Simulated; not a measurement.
GdPd3 under changes of volume

One of the cells (16.979 Å³/atom); the others are scaled copies at fixed shape and fractional positions:

```xyz
4
Lattice="4.0800 0.0000 0.0000 0.0000 4.0800 0.0000 0.0000 0.0000 4.0800" Properties=species:S:1:pos:R:3 pbc="T T T"
Gd    0.0000    0.0000    0.0000
Pd    2.0400    2.0400    0.0000
Pd    2.0400    0.0000    2.0400
Pd    0.0000    2.0400    2.0400
```

```yaml
Program: an electronic-structure code
Functional: r2SCAN
Potentials_or_basis: built-in PAW
Cutoff: "500 eV (not typed: the program's choice for these potentials)"
k_mesh: 7 × 7 × 7
Occupations: fermi-dirac, width 0.05 eV
Spin: collinear spin, ferromagnetic start
Starting_moments: "[7.0, 0.0, 0.0, 0.0] μB"
```

```tsv
volume (Å³/atom)	energy over the lowest point (meV/atom)	pressure (GPa)	moment (μB per cell)
15.961	?	?	?
16.300	33.12	10.3	7.06
16.640	15.10	6.7	7.06
16.979	4.34	3.5	7.06
17.319	0.00	0.6	7.07
17.659	1.42	-1.9	7.07
17.998	7.96	-4.2	7.08
```

Task: What does the run at 15.961 Å³/atom give?

Result: Energy over the lowest point 59.29 meV/atom; pressure 14.4 GPa; moment 7.06 μB per cell.

Worked out: A Birch-Murnaghan fit of order 3 (a polynomial in V^(-2/3)) to the other rows has its minimum at 17.40 Å³/atom with B0 = V·E''(V) = 135 GPa and B' = 4.8. It gives 59.17 meV/atom at 15.961 Å³/atom, against the run's 59.29, and -dE/dV = 14.4 GPa, against 14.4. A straight line through the other rows of the moment, of slope 0.0118 μB per Å³/atom, extrapolates to 7.05 μB, against the run's 7.06.

Energies are extrapolated to zero smearing.

Caveats: the magnetic or orbital state may not be the lowest; without U or exact exchange the f levels are misplaced, which can shift volumes; the PAW data sets come from PBE, with cores solved anew for the run's functional, which leaves a small shift of forces and pressure.

Time and hardware: 7 timed runs behind this (r2SCAN single point; inputs of 4 atoms) took 12 to 16 s of wall time each (median 15 s), on 2 threads of Arm Neoverse V2. Launch command: `dft run input.yaml --threads 2 --pin off --max-ram 5120MiB --backend cpu --events-out ev --progress --plain --runs-dir out`. The hosts were shared, so the times are rough. The program was a development build.
